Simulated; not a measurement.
## O-17 NMR of the central transition in CsH₂SNO₃

Cell: a computed structure from the Materials Project (it need not be an observed phase), atoms as given.

```cif
data_CsH2SNO3
_symmetry_space_group_name_H-M 'P2_1/c'
_symmetry_Int_Tables_number 14
_cell_length_a 8.3231
_cell_length_b 7.6542
_cell_length_c 8.7232
_cell_angle_alpha 90.000
_cell_angle_beta 115.273
_cell_angle_gamma 90.000
loop_
_atom_site_label
_atom_site_type_symbol
_atom_site_symmetry_multiplicity
_atom_site_Wyckoff_symbol
_atom_site_fract_x
_atom_site_fract_y
_atom_site_fract_z
Cs Cs 4 e 0.1837 0.8540 0.9405
H5 H 4 e 0.5296 0.0075 0.3408
H9 H 4 e 0.6434 0.8825 0.2643
S S 4 e 0.7287 0.8484 0.5449
N N 4 e 0.6544 0.9626 0.3638
O21 O 4 e 0.5964 0.7127 0.5314
O25 O 4 e 0.7462 0.9809 0.6740
O29 O 4 e 0.8984 0.7718 0.5661
```

One atom of each set is listed.

All values are calculated (DFT, r2SCAN, plane waves and PAW, scalar-relativistic, 500 eV cutoff, Γ-centred 3×3×3 k-points, Fermi–Dirac smearing 0.02 eV), not measured.

O-17 has I = 5/2 and Q = -25.58 mb (Pyykkö 2018); at 9.4 T its Larmor frequency is ν₀ = 54.3 MHz. Only the quadrupole interaction is simulated: positions count from each site's isotropic chemical shift, and J coupling is left out, as are shift anisotropy and dipolar coupling, which fast spinning averages.

**Question.** Simulate the second-order pattern (fast magic-angle spinning, Gaussian broadening 0.3 kHz) of site O25 (1 S at 1.48 Å; also 1 Cs at 3.16 Å).

**Answer.** The calculation gives C_Q = -8.20 MHz and η = 0.13, so ν_Q = 1.23 MHz and the centre of gravity lies at -138 ppm (-7.48 kHz).

(offset (kHz), height): (-19.34, 0), (-18.55, 4), (-17.75, 6), (-16.96, 6), (-16.17, 7), (-15.38, 7), (-14.59, 7), (-13.79, 8), (-13.00, 8), (-12.21, 34), (-11.42, 78), (-10.62, 69), (-9.83, 53), (-9.04, 47), (-8.25, 45), (-7.46, 45), (-6.66, 46), (-5.87, 49), (-5.08, 54), (-4.29, 65), (-3.49, 100), (-2.70, 77), (-1.91, 22), (-1.12, 0)

At O25 V_zz points along its bond to S (within 1°).

The largest force is 0.6 eV/Å, so the atoms aren't at the calculated equilibrium and relaxing them would move these values.

Run time: the run behind this (32 atoms in its input) took 76 s (wall time) on one thread of Intel Xeon Platinum 8559C (Emerald Rapids). Command: `dft run input.yaml --threads 1 --pin off --max-ram 2560MiB --backend cpu --events-out ev --progress --plain --runs-dir out`. The host was shared with other jobs. The program was a development build.
